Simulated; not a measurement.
Runs of the program on FeO (Wuestite). The structure is cubic, space group Fm-3m (No. 225). Conventional cell: a = 4.311 Å, b = 4.311 Å, c = 4.311 Å, α = 90.00°, β = 90.00°, γ = 90.00°. Around Fe (site symmetry m-3m) lie 6 O at 2.16 Å. O (site symmetry m-3m) has 6 Fe at 2.16 Å as nearest neighbours.

```csv
task,level,cell,k mesh,cutoff (eV),basis error allowed,pressure (GPa),moment (μB),V0 of scaled cells (Å³/atom),B0 (GPa)
single point,PBEsol,as given,11 × 11 × 11,349,0.001 eV/atom,(a),4.00,-,-
equation of state,PBE,as given,11 × 11 × 11,-,0.0005 eV/atom,-,-,10.00,(c)
band structure,LDA,as given,11 × 11 × 11,349,0.001 eV/atom,-15.6,4.00,-,-
equation of state,r2SCAN,as given,11 × 11 × 11,-,0.001 eV/atom,-,-,9.76,194
band structure,PBE,as given,11 × 11 × 11,349,0.001 eV/atom,-0.3,4.00,-,-
equation of state,PBEsol,as given,11 × 11 × 11,-,0.001 eV/atom,-,-,(b),208
relaxation of cell and atoms,r2SCAN,relaxed,8 × 8 × 8,-,0.001 eV/atom,0.0,4.00,-,-
```

Alike in all rows: potentials or basis all-electron LAPW, scalar-relativistic; spin collinear, ferromagnetic start; smearing fermi-dirac 0.05 eV.

Estimate the missing entries.

(a) -8.6; (b) 9.57; (c) 185.

Caveats: a cell with one magnetic atom can't hold antiferromagnetic order, which such compounds often take (some runs); the k mesh is thin for a metal, which can move the energy by tens of meV per atom (some runs).

Not every run made on this cell is shown here.

Wall time of the runs with 2 atoms in the input: LDA band structure, 9.7 s; PBE band structure, 10 s; PBEsol single point, 14 s; r2SCAN cell relaxation, 35 s; PBEsol equation of state, 72 s; PBE equation of state, 1.8 min; r2SCAN equation of state, 14 min. They ran on 2 threads of various Arm Neoverse and Intel Xeon processors. The times give a sense of scale, and aren't a controlled comparison. The hosts were shared, and the program was a development build.
